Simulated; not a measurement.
Sr2NCl: strain and displacement

```yaml
crystal:
  lattice:
    - [1.94430, 1.12254, 6.96590]
    - [-1.94430, 1.12254, 6.96590]
    - [0.00000, -2.24508, 6.96590]
  atoms:
    - { symbol: Sr, position: [0.23080, 0.23080, 0.23080] }
    - { symbol: Sr, position: [0.76920, 0.76920, 0.76920] }
    - { symbol: N, position: [0.50000, 0.50000, 0.50000] }
    - { symbol: Cl, position: [0.00000, 0.00000, 0.00000] }
```

Atom numbers follow the list: Sr1, Sr2, N3, Cl4.

The cell is COD entry 1528370, as deposited and not checked against the literature; nothing was relaxed.

Level of theory: DFT, PBEsol, all-electron PAW with datasets made for the crystal, scalar-relativistic.

Settings: a Γ-centred 9×9×9 k mesh, Fermi–Dirac smearing of 0.02 eV, cutoff 260 eV (chosen by the program for this cell), no spin polarisation.

The unchanged cell is at -1.21 GPa.

Semilocal functionals give too small gaps.

x, y and z are the Cartesian axes of the cell as listed; fractional coordinates follow a strain, and an engineering shear is twice the off-diagonal strain component.

Vzz stands for the principal value of largest size of the field-gradient tensor, whatever its axis.

Spin–orbit coupling is left out, which moves gradients at and beside heavy atoms by some per cent and at worst by a factor of two.

Task: With this change (equal xy, yz and zx engineering shear strains of -2 %), what becomes of the energy and stress and forces and field gradients and gap?

Result: Energy change +3 meV/atom; stress change (xx, yy, zz, yz, xz, xy) 0.18, 0.04, 0.13, 0.80, 0.87, 0.79 GPa, compression positive; change of the force on Sr1 (0.039, 0.063, 0.003) eV/Å; Vzz in 10²¹ V/m²: Sr1 3.10 → 3.35 (η = 0.70), N3 0.93 → 1.07 (η = 0.88), Cl4 1.60 → 1.62 (η = 0.28); gap on the k mesh 1.83 → 1.74 eV.

Task: With this change (equal xy, yz and zx engineering shear strains of -1 %), what becomes of the energy and stress and forces and field gradients and gap?

Result: Energy change under 1 meV/atom; stress change (xx, yy, zz, yz, xz, xy) 0.06, 0.00, 0.03, 0.39, 0.42, 0.38 GPa, compression positive; change of the force on Sr1 (0.019, 0.031, 0.001) eV/Å; Vzz in 10²¹ V/m²: Sr1 3.10 → 3.17 (η = 0.35), N3 0.93 → 0.97 (η = 0.45), Cl4 1.60 → 1.61 (η = 0.13); gap on the k mesh 1.83 → 1.79 eV.

Task: With this change (equal xy, yz and zx engineering shear strains of +1 %), what becomes of the energy and stress and forces and field gradients and gap?

Result: Energy change under 1 meV/atom; stress change (xx, yy, zz, yz, xz, xy) 0.00, 0.05, 0.03, -0.37, -0.40, -0.36 GPa, compression positive; change of the force on Sr1 (-0.019, -0.029, 0.001) eV/Å; Vzz in 10²¹ V/m²: Sr1 3.10 → 3.18 (η = 0.29), N3 0.93 → 0.98 (η = 0.34), Cl4 1.60 → 1.61 (η = 0.12); gap on the k mesh 1.83 → 1.80 eV.

Task: With this change (equal xy, yz and zx engineering shear strains of +2 %), what becomes of the energy and stress and forces and field gradients and gap?

Result: Energy change +3 meV/atom; stress change (xx, yy, zz, yz, xz, xy) 0.07, 0.14, 0.12, -0.74, -0.77, -0.70 GPa, compression positive; change of the force on Sr1 (-0.038, -0.057, 0.003) eV/Å; Vzz in 10²¹ V/m²: Sr1 3.10 → 3.43 (η = 0.49), N3 0.93 → 1.14 (η = 0.48), Cl4 1.60 → 1.62 (η = 0.21); gap on the k mesh 1.83 → 1.78 eV.

Cost: 5 timed runs behind this (inputs of 4 atoms) took 41 s to 1.7 min of wall time each (median 96 s), on one thread of Arm Neoverse V1. Launch command: `dft run input.yaml --threads 1 --pin off --max-ram 4096MiB --backend cpu --events-out ev --progress --plain --runs-dir out`. The hosts were shared with other jobs. The program was a development build.
